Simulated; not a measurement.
## Computed properties of La4N2S3 (Pnnm)

All numbers come from a PAW code. Calculated for a static, non-magnetic cell.

The cell is La4N2S3 (Pnnm) from a database of computed structures; cell and atoms were relaxed with r2SCAN. Around La lie 2 N at 2.43 Å and 4 S at 3.04–3.06 Å; around La lie 2 N at 2.35–2.40 Å and 4 S at 2.96 Å; around S lie 5 La at 2.96–3.06 Å; around S lie 6 La at 2.96–3.04 Å; around N lie 4 La at 2.35–2.43 Å.

Space group Pnnm (No. 58). a = 6.723 Å, b = 15.664 Å, c = 4.086 Å, α = 90.00°, β = 90.00°, γ = 90.00°
```
atom  site  symmetry       x       y       z
  La    4g       ..m  0.2715  0.8444  0.0000
  La    4g       ..m  0.7197  0.9350  0.5000
   S    4g       ..m  0.2107  0.7015  0.5000
   S    2a     ..2/m  0.0000  0.0000  0.0000
   N    4g       ..m  0.8731  0.5831  0.0000
```

Relaxed lattice by functional, symmetry kept:

| functional | k mesh | a (Å) | b (Å) | c (Å) | volume (Å³/atom) |
| --- | --- | --- | --- | --- | --- |
| PBE | 4×2×6 | 6.800 | 15.591 | 4.083 | 24.05 |
| r2SCAN | 4×2×6 | 6.723 | 15.664 | 4.086 | 23.90 |

On this one geometry the levels give:
```csv
level,k mesh,gap (eV),kind,edges,least direct gap (eV)
PBE,4×2×6,1.18,indirect,U → Γ,1.73
PBE+SOC,4×2×6,1.16,indirect,U → Γ,1.72
r2SCAN,4×2×6,1.42,indirect,U → Γ,1.98
HSE06,2×2×4,1.95,indirect,U → Γ,2.53
PBE0,2×2×4,2.65,indirect,U → Γ,3.23
```
PBE, PBE+SOC: smearing of 0.02 eV; the others have fixed occupations.
Wave cutoffs: 420 eV, 500 eV (r2SCAN).

With HSE06 the valence top lies at U and the conduction bottom at Γ, 1.95 eV higher; the smallest vertical gap, at Γ–Z (0.10 of the way from Γ), is 2.53 eV. Spin-orbit coupling changes the PBE gap by -0.02 eV, to 1.16 eV.

r2SCAN covers 31 % of the step from PBE to HSE06. For gaps to 0.1 eV, spin-orbit coupling (up to 0.02 eV here) can be left out. All these functionals give a gap of the same kind, indirect.

r2SCAN (ground state on 4×2×6): The clamped-ion dielectric constant comes out as 6.18, 6.47 and 6.34 along x, y and z. Born charges, averaged over directions: La +3.61 to +4.06, S -2.58 to -2.47, N -3.85 e. The program notes that the ground state's band table doesn't vouch for all the bands that the response reads.

Only the levels marked +SOC include spin-orbit coupling.

The meshes of the hybrids are coarse, so their gaps aren't converged to the digits shown.

Run times: 8 timed runs behind this (inputs of 18 atoms) took 5.2 s to 2.5 min of wall time each (median 18 s), on one NVIDIA H100 GPU, with 4 threads of AMD EPYC 7R13 (Zen 3). Among them: PBE band structure, 5.2 s; r2SCAN single point, 7.2 s; PBE relaxation, 16 s; r2SCAN relaxation, 18 s; HSE06 single point, 2.4 min; PBE0 single point, 2.5 min. The times give a sense of scale, and aren't a controlled comparison. The hosts were shared with other jobs. The program was a development build.
